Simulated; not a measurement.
A 4-atom cell of CuRhO₂ (R-3m) from a materials database at its r2SCAN geometry, run at 3 levels of theory. Spin-unpolarised throughout; all numbers are computed.

The LDA input:
```yaml
crystal:
  lattice:
    - [1.5427499677, 0.8907071092, 5.6743018695]
    - [-1.5427499677, 0.8907071092, 5.6743018695]
    - [0.0, -1.7814142183, 5.6743018695]
  atoms:
    - { symbol: Cu, position: [0.0, 0.0, 0.0] }
    - { symbol: Rh, position: [0.5, 0.5, 0.5] }
    - { symbol: O, position: [0.892761123, 0.892761123, 0.892761123] }
    - { symbol: O, position: [0.107238877, 0.107238877, 0.107238877] }
kpoints:
  mp_grid: { grid: [10, 10, 10] }
  band_path:
    path:
      - [0.0, 0.0, 0.0]
      - [0.5, 0.5, 0.5]
      - [0.8169065055, 0.1830934945, 0.5]
      - [0.5, -0.1830934945, 0.1830934945]
      - [0.5, 0.0, 0.0]
      - [0.3415467473, -0.3415467473, 0.0]
      - [0.6584532527, 0.0, 0.3415467473]
      - [0.5, 0.0, 0.5]
      - [-0.005208, 0.359375, -0.364583]
      - [0.096354, 0.421875, 0.421875]
      - [0.1, 0.4, 0.4]
    npoints: 1
hamiltonian:
  xc: lda
scf:
  occupations: { method: fixed }
  n_extra_bands: 5
output:
  forces: true
  stress: true
  eigenvalues: true
```

Main results, then, where recorded, the levels near the gap in eV from the Fermi energy (columns number the bands from 0), one row a point of the path (Γ, T, H₂, H₀, L, S₀, S₂, F, (-0.005, 0.359, -0.365), (0.096, 0.422, 0.422), (0.100, 0.400, 0.400)):
```
Crystal: 4 atoms, lattice volume = 46.784 Å³
Symmetry: 12 space group operations
Space group: R-3m (ITA 166)
```
```
Basis set: ecut = 420 eV, 895 PW (Γ), FFT grids on a1−a3, a2−a3, a3
k-points: 116 of 1000
SCF 1 converged in 8 iterations: F = -13942.403536 eV  dr2 = 2.06e-8
Free energy (F): -13942.403536 eV
Fermi energy:    12.136111 eV
--- Forces (eV/Å), atoms counted from 1 ---
  atom   1  Cu      0.00000      0.00000      0.00000
  atom   2  Rh      0.00000      0.00000      0.00000
  atom   3  O       0.00000      0.00000    -0.20130
  atom   4  O       0.00000      0.00000      0.20130
--- Stress (GPa, compression-positive) ---
       -8.265578       0.000000       0.000000
        0.000000      -8.265578       0.000000
        0.000000       0.000000     -11.521165
  P = ⅓ Tr σ = -9.3508 GPa (-93.508 kbar)
```
```tsv
band_19	band_20	band_21	band_22	band_23	band_24	band_25	band_26
-1.965	-1.965	-1.563	-1.563	-0.730	2.130	2.799	2.799
-1.707	-1.707	-1.144	-1.144	-0.233	2.494	2.494	3.270
-1.669	-1.306	-1.256	-0.444	0.012	1.914	1.940	4.524
-1.669	-1.306	-1.256	-0.444	0.012	1.914	1.940	4.524
-1.484	-1.402	-0.768	-0.646	-0.512	1.917	2.413	3.083
-1.625	-1.315	-1.262	-0.421	0.008	1.873	1.946	4.797
-1.625	-1.315	-1.262	-0.421	0.008	1.873	1.946	4.797
-1.484	-1.402	-0.761	-0.736	-0.228	1.721	2.703	2.882
-1.652	-1.308	-1.200	-0.491	0.023	1.888	2.002	4.396
-1.628	-1.537	-0.915	-0.685	-0.291	0.653	2.566	3.924
-1.698	-1.666	-0.939	-0.698	-0.255	0.690	2.550	3.909
```

LDA gives an indirect gap of 0.63 eV, from k = (-0.005, 0.359, -0.365) to k = (0.096, 0.422, 0.422); the least direct gap is 0.94 eV at k = (0.096, 0.422, 0.422).

r2SCAN. Against the first input these blocks differ (the band path and keys that only write files left aside):
```yaml
hamiltonian:
  xc: r2scan
```

```
Basis set: ecut = 500 eV, 1209 PW (Γ), FFT grids on a1−a3, a2−a3, a3
k-points: 116 of 1000
SCF 1 converged in 10 iterations: F = -14181.682568 eV  dr2 = 2.33e-10
Free energy (F): -14181.682568 eV
Fermi energy:    12.246478 eV
--- Forces (eV/Å), atoms counted from 1 ---
  atom   1  Cu      0.00000      0.00000      0.00000
  atom   2  Rh      0.00000      0.00000      0.00000
  atom   3  O       0.00000      0.00000    -0.00024
  atom   4  O       0.00000      0.00000      0.00024
--- Stress (GPa, compression-positive) ---
        0.003351       0.000000       0.000000
        0.000000       0.003351       0.000000
        0.000000       0.000000       0.005391
  P = ⅓ Tr σ = 0.0040 GPa (0.040 kbar)
```
```tsv
band_19	band_20	band_21	band_22	band_23	band_24	band_25	band_26
-1.925	-1.925	-1.623	-1.623	-0.859	2.538	3.131	3.131
-1.913	-1.913	-1.094	-1.094	-0.390	2.840	2.840	3.711
-1.650	-1.460	-1.236	-0.648	0.010	2.256	2.283	5.003
-1.650	-1.460	-1.236	-0.648	0.010	2.256	2.283	5.003
-1.433	-1.341	-1.065	-0.750	-0.455	2.238	2.769	3.494
-1.581	-1.485	-1.242	-0.619	0.004	2.216	2.290	5.280
-1.581	-1.485	-1.242	-0.619	0.004	2.216	2.290	5.280
-1.433	-1.426	-1.063	-0.856	-0.188	2.045	3.051	3.317
-1.603	-1.449	-1.205	-0.704	0.018	2.232	2.344	4.866
-1.580	-1.459	-0.942	-0.938	-0.473	1.012	2.925	4.353
-1.617	-1.597	-0.994	-0.946	-0.432	1.045	2.910	4.342
```

r2SCAN gives an indirect gap of 0.99 eV, from k = (-0.005, 0.359, -0.365) to k = (0.096, 0.422, 0.422); the least direct gap is 1.48 eV at k = (0.100, 0.400, 0.400). The mean stress is close to zero (0.00 GPa).

Task: Another run on the same cell gave
```
Basis set: ecut = 420 eV, 895 PW (Γ), FFT grids on a1−a3, a2−a3, a3
k-points: 32 of 216
SCF 1 stopped early in 6 iterations: F = -14160.449767 eV  dr2 = 2.98e-6
SCF 2 stopped early in 8 iterations: F = -14160.631074 eV  dr2 = 1.56e-6
hybrid outer 1: dexx = +5.314e-3 eV, tail = 8.26e-6 eV
SCF 3 converged in 4 iterations: F = -14160.631125 eV  dr2 = 5.16e-10
hybrid outer 2: dexx = +7.944e-8 eV, tail = 1.67e-9 eV, Δε = 1.10e-3 eV, ΔF = 2.46e-3 eV/Å
Free energy (F): -14160.631125 eV
Fermi energy:    12.021418 eV
--- Forces (eV/Å), atoms counted from 1 ---
  atom   1  Cu      0.00000      0.00000      0.00000
  atom   2  Rh      0.00000      0.00000      0.00000
  atom   3  O       0.00000      0.00000    -0.23128
  atom   4  O       0.00000      0.00000      0.23128
--- Stress (GPa, compression-positive) ---
        2.127304       0.000000       0.000000
        0.000000       2.127304       0.000000
        0.000000       0.000000       3.845746
  P = ⅓ Tr σ = 2.7001 GPa (27.001 kbar)
```
```tsv
band_19	band_20	band_21	band_22	band_23	band_24	band_25	band_26
-2.105	-2.105	-1.726	-1.726	-0.860	2.993	3.656	3.656
-1.948	-1.948	-1.187	-1.187	-0.395	3.361	3.361	4.242
-1.775	-1.521	-1.286	-0.645	0.018	2.769	2.793	5.408
-1.775	-1.521	-1.286	-0.645	0.018	2.769	2.793	5.408
-1.599	-1.475	-1.065	-0.760	-0.487	2.760	3.289	3.903
-1.717	-1.540	-1.291	-0.615	0.012	2.726	2.799	5.690
-1.717	-1.540	-1.291	-0.615	0.012	2.726	2.799	5.690
-1.612	-1.532	-1.064	-0.873	-0.194	2.556	3.575	3.712
-1.747	-1.507	-1.252	-0.699	0.025	2.749	2.850	5.276
-1.763	-1.551	-0.974	-0.934	-0.470	1.471	3.447	4.861
-1.801	-1.691	-1.041	-0.937	-0.424	1.504	3.432	4.856
```
Which level of theory and mesh gave it?

Result: It is DDH-PBE0, judged by the exchange loop and the size of the gap (a near hybrid could fit too), on 6×6×6; the blocks that differ from the first input, but for the band path:
```yaml
crystal:
  host: atoms
kpoints:
  mp_grid: { grid: [6, 6, 6] }
hamiltonian:
  xc:
    exchange: pbe
    correlation: pbe
    exx: { coeff: inverse_dielectric }
```
With DDH-PBE0 the valence top lies at k = (-0.005, 0.359, -0.365) and the conduction bottom at k = (0.096, 0.422, 0.422), 1.45 eV higher; the smallest vertical gap, at k = (0.100, 0.400, 0.400), is 1.93 eV. The mean pressure at these positions is +2.7 GPa, compression counted positive. The stress of a hybrid is loosely converged here.

Small level splittings and stresses of the hybrids carry the error of their coarser meshes.

Totals of different functionals can't be compared.

The runs are scalar-relativistic, without spin-orbit coupling.

Timing: 7 timed runs behind this (inputs of 4 atoms) needed 4.4 s to 2.8 min of wall time each (median 20 s), on 2 threads of Arm Neoverse V2. For example: LDA single point, 4.4 s; PBE band structure, 5.5 s; r2SCAN single point, 11 s; PBE relaxation, 20 s; r2SCAN relaxation, 29 s. Launch command: `dft run input.yaml --threads 2 --pin off --max-ram 2211MiB --backend cpu --events-out ev --progress --plain --runs-dir out`. Each time covers all that its run computed. The machines were shared, and the program was a development build.
